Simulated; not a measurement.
Set up this calculation, as the native input.

```yaml
Task: band structure
Functional: BLYP
Potentials_or_basis: built-in PAW
Cutoff: "420 eV (not typed: the program's choice for these potentials)"
k_mesh: 7 × 7 × 4
Occupations: fermi-dirac, width 0.05 eV
Spin: no spin polarisation
Path: "[[\"G\", \"X\", \"M\", \"G\", \"Z\", \"R\", \"A\", \"Z\"], [\"X\", \"R\"], [\"M\", \"A\"]]"
Points_for_each_segment_of_the_path: 14
```

The system is BiBrO.

```
Bi Br O
1.0
     3.91600    0.00000    0.00000
     0.00000    3.91600    0.00000
     0.00000    0.00000    8.07700
Bi Br O
2 2 2
Direct
  0.50000 0.00000 0.84600
  0.00000 0.50000 0.15400
  0.50000 0.00000 0.34700
  0.00000 0.50000 0.65300
  0.50000 0.50000 0.00000
  0.00000 0.00000 0.00000
```

These files were run (other wordings do the same):

input.yaml

```yaml
crystal:
  lattice:
    - [3.916, 0.0, 0.0]
    - [0.0, 3.916, 0.0]
    - [0.0, 0.0, 8.077]
  atoms:
    - { symbol: Bi, position: [0.5, 0.0, 0.846] }
    - { symbol: Bi, position: [0.0, 0.5, 0.154] }
    - { symbol: Br, position: [0.5, 0.0, 0.347] }
    - { symbol: Br, position: [0.0, 0.5, 0.653] }
    - { symbol: O, position: [0.5, 0.5, 0.0] }
    - { symbol: O, position: [0.0, 0.0, 0.0] }
hamiltonian:
  xc: blyp
  pseudopotentials: { kind: paw }
kpoints:
  mp_grid: { grid: [7, 7, 4] }
  band_path:
    path:
      - [[0.0, 0.0, 0.0], [0.0, 0.5, 0.0], [0.5, 0.5, 0.0], [0.0, 0.0, 0.0], [0.0, 0.0, 0.5], [0.0, 0.5, 0.5], [0.5, 0.5, 0.5], [0.0, 0.0, 0.5]]
      - [[0.0, 0.5, 0.0], [0.0, 0.5, 0.5]]
      - [[0.5, 0.5, 0.0], [0.5, 0.5, 0.5]]
    npoints: 14
scf:
  occupations: { method: fermi_dirac, width: 0.05 }
  n_extra_bands: 15
output:
  forces: true
  stress: true
  eigenvalues: true
  fatbands: false
```

Potentials or basis: built-in PAW.

Command:

```bash
$ dft run input.yaml --threads 2 --pin off --max-ram 5632MiB --backend cpu --events-out ev --progress --plain --runs-dir out
```

It gave:

| Property | Result |
| --- | --- |
| Pressure | 8.1 GPa |
| Largest force | 0.639 eV/Å |
| Band gap on the k mesh | 2.26 eV, indirect (least direct gap 2.41 eV) |
| Band gap along the path | 2.25 eV, indirect (least direct gap 2.41 eV) |

Caveat: spin-orbit coupling is left out, which as a rule narrows the gap of such compounds by several tenths of an eV; the PAW data sets come from PBE, with cores solved anew for the run's functional, which leaves a small shift of forces and pressure.

Wall time 6.4 s on 2 threads of Intel(R) Xeon(R) 6975P-C (Granite Rapids), with other jobs on the host, peak memory 0.62 GiB.
